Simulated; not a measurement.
# MnGe (P2_13): equation of state

The task here is to estimate one member of a computed series from the others.

Method: DFT PBE, scalar-relativistic, plane waves, PAW.

Spin polarisation is switched off on purpose; where the compound carries moments, volume, stiffness and gap are then not the real material's.

### The structure to begin with

It takes space group P2_13 (No. 198, cubic). The conventional cell has a = 4.675 Å, b = 4.675 Å, c = 4.675 Å, α = 90.00°, β = 90.00°, γ = 90.00°. Around Mn (site symmetry 3) lie 7 Ge at 2.36 to 2.63 Å. Around Ge (site symmetry 3) lie 7 Mn at 2.36 to 2.63 Å.

Structure file:

```xyz
8
Lattice="4.6750 0.0000 0.0000 0.0000 4.6750 0.0000 0.0000 0.0000 4.6750" Properties=species:S:1:pos:R:3 pbc="T T T"
Mn    2.9701    0.6326    1.7049
Mn    0.6326    1.7049    2.9701
Mn    1.7049    2.9701    0.6326
Mn    4.0424    4.0424    4.0424
Ge    1.6055    3.9430    3.0695
Ge    3.9430    3.0695    1.6055
Ge    3.0695    1.6055    3.9430
Ge    0.7320    0.7320    0.7320
```

This cell comes from an earlier session at PBE: 12.772 Å³/atom at 0.01 GPa, on a 8×8×8 mesh.

Volume factors to run: 0.980, 1.020, 0.960, 1.040.

The first run:

Input file input.yaml:

```yaml
crystal:
  lattice:
    - [4.6435968427, 0.0, 0.0]
    - [0.0, 4.6435968427, 0.0]
    - [0.0, 0.0, 4.6435968427]
  atoms:
    - { symbol: Mn, position: [0.6353136933, 0.1353136933, 0.3646863067] }
    - { symbol: Mn, position: [0.1353136933, 0.3646863067, 0.6353136933] }
    - { symbol: Mn, position: [0.3646863067, 0.6353136933, 0.1353136933] }
    - { symbol: Mn, position: [0.8646863067, 0.8646863067, 0.8646863067] }
    - { symbol: Ge, position: [0.3434256121, 0.8434256121, 0.6565743879] }
    - { symbol: Ge, position: [0.8434256121, 0.6565743879, 0.3434256121] }
    - { symbol: Ge, position: [0.6565743879, 0.3434256121, 0.8434256121] }
    - { symbol: Ge, position: [0.1565743879, 0.1565743879, 0.1565743879] }
basis:
  ecutwfc: 420
  ecutrho_ratio: 4
kpoints:
  mp_grid: { grid: [8, 8, 8] }
hamiltonian:
  xc: pbe
scf:
  occupations: { method: gaussian, width: 0.05 }
output:
  forces: true
  stress: true
  eigenvalues: true
relax:
  f_tol: 0.01
  max_steps: 40
```

Run with:

```sh
dft run input.yaml --threads 2 --pin off --max-ram 5120MiB --backend cpu --events-out ev --progress --plain --runs-dir out
```

Among the steps run: Scaling the volume by 0.980; At 1.020 of the relaxed volume; Volume × 0.960; Scaling the volume by 1.040.

One of the session's tables, all rows but one given; the rest of the session is left out.

It belongs to the step «The fit». 

| volume (Å³/atom) | energy (meV/atom) | pressure (GPa) |
| --- | --- | --- |
| 12.261 | 12.26 | 8.03 |
| 12.516 | 2.94 | 3.79 |
| 12.772 | 0.00 | 0.01 |
| 13.027 | ? | ? |
| 13.283 | 10.53 | -6.32 |

**Question.** Estimate the row for volume (Å³/atom) = 13.027.

Worked estimate for «energy (meV/atom)». A straight line through the neighbours (12.772, 0.00) and (13.283, 10.53) gives 0.00 + (10.53 − 0.00) × (13.027 − 12.772) / (13.283 − 12.772) = 5.25; a parabola fitted to 3 rows on both sides gives 2.52.

**Answer.** energy (meV/atom): 2.74; pressure (GPa): -3.34. In «energy (meV/atom)» the line misses by +2.51 and the parabola by -0.22.

To keep in mind: Warnings in the runs' records: stress scf threshold loose.

Run times: 5 of the runs behind this (inputs of 8 atoms) took 50 s to 2.8 min of wall time each (median 52 s), on 2 threads of Arm Neoverse V1. The hosts were shared with other jobs. The program was a development build.
